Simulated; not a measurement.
## Tc: the effect of functional

The system is Tc.

```
CELL_PARAMETERS angstrom
2.74000 0.00000 0.00000
-1.37000 2.37291 0.00000
0.00000 0.00000 4.39800
ATOMIC_POSITIONS crystal
Tc 0.66667 0.33333 0.75000
Tc 0.33333 0.66667 0.25000
```

Alike in all runs:

```yaml
Program: an electronic-structure code
Task: band structure
Potentials_or_basis: all-electron LAPW, scalar-relativistic
Cutoff: 261 eV (chosen from the basis error)
Basis_error_allowed: 0.001 eV/atom
k_mesh: 11 × 11 × 6
Occupations: fermi-dirac, width 0.05 eV
Spin: no spin polarisation
```

| functional | pressure (GPa) |
| --- | --- |
| PBEsol | -6.6 |
| LDA | ? |
| r2SCAN | -2.1 |

**Question.** What does the run with functional LDA give?

**Answer.** Pressure -11.9 GPa.

Runs at the PBE level aren't shown here.

Time and hardware: 3 timed runs behind this (inputs of 2 atoms) took 28 to 36 s of wall time each, on one thread of Arm Neoverse V2. The hosts were shared, and the program was a development build.
